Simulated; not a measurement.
# InRh under changes of volume

One of the cells (16.323 Å³/atom); the others are scaled copies at fixed shape and fractional positions:

```
In Rh
1.0
     3.19600    0.00000    0.00000
     0.00000    3.19600    0.00000
     0.00000    0.00000    3.19600
In Rh
1 1
Cartesian
  1.5980 1.5980 1.5980
  0.0000 0.0000 0.0000
```

* Program: an electronic-structure code
* Functional: r2SCAN
* Potentials or basis: built-in PAW
* Cutoff: 500 eV (not typed: the program's choice for these potentials)
* k mesh: 8 × 8 × 8
* Occupations: fermi-dirac, width 0.05 eV
* Spin: no spin polarisation

```csv
volume (Å³/atom),energy over the lowest point (meV/atom),pressure (GPa)
15.343,44.50,14.1
15.670,20.82,9.3
15.996,?,?
16.323,0.00,1.3
16.649,0.90,-2.1
16.976,8.20,-5.0
17.302,21.20,-7.6
```

**Question.** What does the run at 15.996 Å³/atom give?

**Answer.** Energy over the lowest point 6.33 meV/atom; pressure 5.1 GPa.

Worked out: A Birch-Murnaghan fit of order 3 (a polynomial in V^(-2/3)) to the other rows has its minimum at 16.44 Å³/atom with B0 = V·E''(V) = 171 GPa and B' = 5.0. It gives 6.36 meV/atom at 15.996 Å³/atom, against the run's 6.33, and -dE/dV = 5.0 GPa, against 5.1.

Energies are extrapolated to zero smearing.

Caveats: the PAW data sets come from PBE, with cores solved anew for the run's functional, which leaves a small shift of forces and pressure.

Run times: 7 timed runs behind this (r2SCAN single point; inputs of 2 atoms) needed 5.8 to 7.6 s of wall time each (median 7 s), on 2 threads of Intel Xeon at 2.5 GHz (Skylake/Cascade Lake). Launch command: `dft run input.yaml --threads 2 --pin off --max-ram 5632MiB --backend cpu --events-out ev --progress --plain --runs-dir out`. The hosts were shared, and the program was a development build.
